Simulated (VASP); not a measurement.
# TiSe2: relaxation of cell and atoms with PBEsol+D4

Crystal: TiSe2.

```
Se Ti
1.0
     3.53600    0.00000    0.00000
    -1.76800    3.06227    0.00000
     0.00000    0.00000    6.00400
Se Ti
2 1
Direct
  0.66667 0.33333 0.74480
  0.33333 0.66667 0.25520
  0.00000 0.00000 0.00000
```

```yaml
Program: VASP 6.6.1
Task: relaxation of cell and atoms
Functional: PBEsol
Dispersion: D4
Potentials_or_basis: VASP PAW PBE potentials, release 64 (Se, Ti_sv)
Cutoff: 600 eV
k_mesh: 9 × 9 × 5
Occupations: fermi-dirac, width 0.05 eV
Spin: no spin polarisation
Further_INCAR_settings: ALGO = Fast; EDIFF = 1e-06; IBRION = 2; EDIFFG = -0.01; NSW = 60; ISIF = 3
```

* Relaxed volume: 19.88 Å³/atom
* Relaxed cell: a = 3.447 Å, b = 3.447 Å, c = 5.796 Å, α = 90.00°, β = 90.00°, γ = 120.00°
* Space group after relaxing (to 0.05 Å): P-3m1 (No. 164)
* Energy gained by relaxing: 19.1 meV/atom
* Ionic steps: 13
* Pressure after relaxing: 0.0 GPa
* Largest force after relaxing: 0.009 eV/Å
* Band gap on the k mesh: none (metal or under the smearing width)
* Dispersion energy per atom: -0.211 eV

Forces in eV/Å, atoms in the order of the input:
```
Se   0.000  0.000  0.009
Se   0.000  0.000 -0.009
Ti   0.000  0.000  0.000
```

Stress tensor (GPa, compression positive):
```
 0.07  0.00  0.00
 0.00  0.07  0.00
 0.00  0.00 -0.05
```

Step by step:
```tsv
step	energy change (eV)	largest force (eV/Å)	pressure (GPa)	volume (Å³)
1	0.0000	0.0703	-3.56	65.01
2	-0.0160	0.6875	2.86	60.58
3	-0.0319	0.3584	0.01	62.36
4	-0.0422	0.2289	-0.11	61.81
5	-0.0464	0.0472	-0.20	61.02
6	-0.0465	0.0726	-0.15	61.13
7	-0.0509	0.0635	-0.19	60.74
8	-0.0572	0.0224	0.23	59.55
9	-0.0572	0.0191	0.30	59.47
10	-0.0572	0.0200	0.33	59.51
11	-0.0560	0.1117	-0.69	60.06
12	-0.0573	0.0126	-0.05	59.65
13	-0.0573	0.0090	0.03	59.63
```

Final structure:
```yaml
crystal:
  lattice:
    - [3.44685, 0.00000, 0.00000]
    - [-1.72342, 2.98506, 0.00000]
    - [0.00000, 0.00000, 5.79557]
  atoms:
    - { symbol: Se, position: [0.66667, 0.33333, 0.73228] }
    - { symbol: Se, position: [0.33333, 0.66667, 0.26772] }
    - { symbol: Ti, position: [0.00000, 0.00000, 0.00000] }
```

Levels at points of the mesh, in eV from the Fermi level:
```tsv
k point	band 9	band 10	band 11	band 12	band 13	band 14	band 15	band 16
(0.00, 0.00, 0.00)	-2.18	0.53	0.60	0.60	0.60	0.77	0.77	3.45
```

Run time: 6.3 min on 1 thread of Intel(R) Xeon(R) 6975P-C (Granite Rapids), with other jobs on the host, peak memory 0.24 GiB.

Caveat: the PAW data sets were made with another functional, which shifts forces and pressure a little.
